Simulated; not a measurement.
## ReB$_{2}$: pressure against volume

ReB$_{2}$, P6_3/mmc, a = 2.902 Å, c = 7.464 Å. The structure is a COD entry; whether it is the stable form wasn't checked. The program: r2SCAN, PAW, 500 eV, Γ-centred 12×12×6 mesh on 6 atoms, Gaussian smearing 0.10 eV; no spin polarisation. Shape and atoms are relaxed at each volume; pressure is positive in compression.

| V (Å³/atom) | P (GPa) |
| --- | --- |
| 7.984 | ? |
| 8.256 | 39.61 |
| 8.528 | 24.32 |
| 8.800 | 11.22 |
| 9.072 | -0.02 |
| 9.345 | -9.64 |
| 9.617 | -17.89 |
| 9.980 | -27.06 |

Q: Take V0 = 9.072 Å³/atom, count pressures from its P0 = -0.02 GPa, fit the third-order Birch–Murnaghan form to the other rows, and predict the missing pressure.

A: With the Eulerian strain f = ½[(V0/V)^(2/3) − 1] and y = (P − P0)/[3f(1 + 2f)^(5/2)], the form is the line y = B0 + 1.5 B0 (B0′ − 4) f. Rows (f, y): 0.03243, 348.1; 0.02104, 347.9; 0.01025, 347.4; -0.00979, 344.1; -0.01907, 344.2; -0.03081, 343.0. Means f = 0.0006750, y = 345.78; Σ(Δf)² = 0.003005, ΣΔfΔy = 0.2687; the slope is their ratio. y = 345.7 + 89.39 f GPa, so B0 = 345.7 GPa and B0′ = 4 + 2 × (89.39)/(3 × 345.7) = 4.17. At V = 7.984, f = 0.04445, y = 349.67 and P = 57.67 GPa. The run gave 57.47 GPa, so the fit is 0.20 GPa too high, a small miss on the scale of the series.

Spin–orbit coupling is left out, which can shift energies with elements as heavy as these.

Wall-clock times with 6 atoms in the input, where recorded: r2SCAN fixed-volume relaxation (7 runs), 27 to 70 s each on 1 to 2 threads; r2SCAN cell relaxation, 77 s on one thread. They ran on Arm Neoverse V1 or Arm Neoverse V2. Each time covers all that its run computed. The hosts were shared with other jobs. The program was a development build.
